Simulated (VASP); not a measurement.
Set up this calculation in VASP 6.6.1, as the native input.

- Task: electron localisation function
- Functional: RPBE
- Potentials or basis: VASP PAW PBE potentials, release 64 (P, Al)
- Cutoff: 520 eV
- k mesh: 5 × 5 × 5
- Occupations: fermi-dirac, width 0.05 eV
- Spin: no spin polarisation
- Further INCAR settings: ALGO = Normal; EDIFF = 1e-06

The structure of AlP lies in AlP.cif:

```cif
data_AlP
_cell_length_a 5.45100000
_cell_length_b 5.45100000
_cell_length_c 5.45100000
_cell_angle_alpha 90.00000000
_cell_angle_beta 90.00000000
_cell_angle_gamma 90.00000000
_space_group_name_H-M_alt 'F-43m'
_space_group_name_Hall 'F -4 2 3'
_space_group_IT_number 216
loop_
_space_group_symop_operation_xyz
'x,y,z'
'y,-x,-z'
'-x,-y,z'
'-y,x,-z'
'x,-y,-z'
'y,x,z'
'-x,y,-z'
'-y,-x,z'
'z,x,y'
'-z,y,-x'
'z,-x,-y'
'-z,-y,x'
'-z,x,-y'
'z,y,x'
'-z,-x,y'
'z,-y,-x'
'y,z,x'
'-x,-z,y'
'-y,z,-x'
'x,-z,-y'
'-y,-z,x'
'x,z,y'
'y,-z,-x'
'-x,z,-y'
'x,y+1/2,z+1/2'
'y,-x+1/2,-z+1/2'
'-x,-y+1/2,z+1/2'
'-y,x+1/2,-z+1/2'
'x,-y+1/2,-z+1/2'
'y,x+1/2,z+1/2'
'-x,y+1/2,-z+1/2'
'-y,-x+1/2,z+1/2'
'z,x+1/2,y+1/2'
'-z,y+1/2,-x+1/2'
'z,-x+1/2,-y+1/2'
'-z,-y+1/2,x+1/2'
'-z,x+1/2,-y+1/2'
'z,y+1/2,x+1/2'
'-z,-x+1/2,y+1/2'
'z,-y+1/2,-x+1/2'
'y,z+1/2,x+1/2'
'-x,-z+1/2,y+1/2'
'-y,z+1/2,-x+1/2'
'x,-z+1/2,-y+1/2'
'-y,-z+1/2,x+1/2'
'x,z+1/2,y+1/2'
'y,-z+1/2,-x+1/2'
'-x,z+1/2,-y+1/2'
'x+1/2,y,z+1/2'
'y+1/2,-x,-z+1/2'
'-x+1/2,-y,z+1/2'
'-y+1/2,x,-z+1/2'
'x+1/2,-y,-z+1/2'
'y+1/2,x,z+1/2'
'-x+1/2,y,-z+1/2'
'-y+1/2,-x,z+1/2'
'z+1/2,x,y+1/2'
'-z+1/2,y,-x+1/2'
'z+1/2,-x,-y+1/2'
'-z+1/2,-y,x+1/2'
'-z+1/2,x,-y+1/2'
'z+1/2,y,x+1/2'
'-z+1/2,-x,y+1/2'
'z+1/2,-y,-x+1/2'
'y+1/2,z,x+1/2'
'-x+1/2,-z,y+1/2'
'-y+1/2,z,-x+1/2'
'x+1/2,-z,-y+1/2'
'-y+1/2,-z,x+1/2'
'x+1/2,z,y+1/2'
'y+1/2,-z,-x+1/2'
'-x+1/2,z,-y+1/2'
'x+1/2,y+1/2,z'
'y+1/2,-x+1/2,-z'
'-x+1/2,-y+1/2,z'
'-y+1/2,x+1/2,-z'
'x+1/2,-y+1/2,-z'
'y+1/2,x+1/2,z'
'-x+1/2,y+1/2,-z'
'-y+1/2,-x+1/2,z'
'z+1/2,x+1/2,y'
'-z+1/2,y+1/2,-x'
'z+1/2,-x+1/2,-y'
'-z+1/2,-y+1/2,x'
'-z+1/2,x+1/2,-y'
'z+1/2,y+1/2,x'
'-z+1/2,-x+1/2,y'
'z+1/2,-y+1/2,-x'
'y+1/2,z+1/2,x'
'-x+1/2,-z+1/2,y'
'-y+1/2,z+1/2,-x'
'x+1/2,-z+1/2,-y'
'-y+1/2,-z+1/2,x'
'x+1/2,z+1/2,y'
'y+1/2,-z+1/2,-x'
'-x+1/2,z+1/2,-y'
loop_
_atom_site_label
_atom_site_type_symbol
_atom_site_symmetry_multiplicity
_atom_site_Wyckoff_symbol
_atom_site_fract_x
_atom_site_fract_y
_atom_site_fract_z
_atom_site_occupancy
P1 P 4 c 0.2500000000 0.2500000000 0.2500000000 1
Al1 Al 4 a 0.0000000000 0.0000000000 0.0000000000 1
```

The structure of AlP lies in POSCAR:

```
P  Al
 1.0000000000000000
     5.4509999999999996    0.0000000000000000    0.0000000000000000
     0.0000000000000000    5.4509999999999996    0.0000000000000000
     0.0000000000000000    0.0000000000000000    5.4509999999999996
 P   Al 
   4   4
Cartesian
  1.3627499999999999  1.3627499999999999  1.3627499999999999
  1.3627499999999999  4.0882499999999995  4.0882499999999995
  4.0882499999999995  4.0882499999999995  1.3627499999999999
  4.0882499999999995  1.3627499999999999  4.0882499999999995
  0.0000000000000000  0.0000000000000000  0.0000000000000000
  0.0000000000000000  2.7254999999999998  2.7254999999999998
  2.7254999999999998  0.0000000000000000  2.7254999999999998
  2.7254999999999998  2.7254999999999998  0.0000000000000000
```

These files were run (other wordings do the same):

INCAR

```
SYSTEM = AlP
PREC = Accurate
ENCUT = 520
EDIFF = 1E-6
ISMEAR = -1
SIGMA = 0.05
LREAL = .FALSE.
LASPH = .TRUE.
NELM = 80
ALGO = Normal
ISIF = 2
LWAVE = .FALSE.
LCHARG = .TRUE.
GGA = RP
LELF = .TRUE.
```

KPOINTS

```
Automatic mesh
0
G
  5 5 5
  0 0 0
```

Potentials or basis: VASP PAW PBE potentials, release 64 (P, Al).

The run is started by

```console
$ ase convert -i cif -o vasp AlP.cif POSCAR
$ cat potpaw_PBE.64/P/POTCAR potpaw_PBE.64/Al/POTCAR > POTCAR
$ mpirun -np 1 vasp_std > vasp.out
```

Results of the run:

* Pressure: 4.2 GPa
* Band gap on the k mesh: 1.65 eV

Caveat: the PAW data sets were made with another functional, which shifts forces and pressure a little; an odd mesh through Γ misses points on the zone boundary, where band edges often lie.

Wall time 28 s on 1 thread of Intel(R) Xeon(R) 6975P-C (Granite Rapids), with other jobs on the host, peak memory 0.25 GiB.
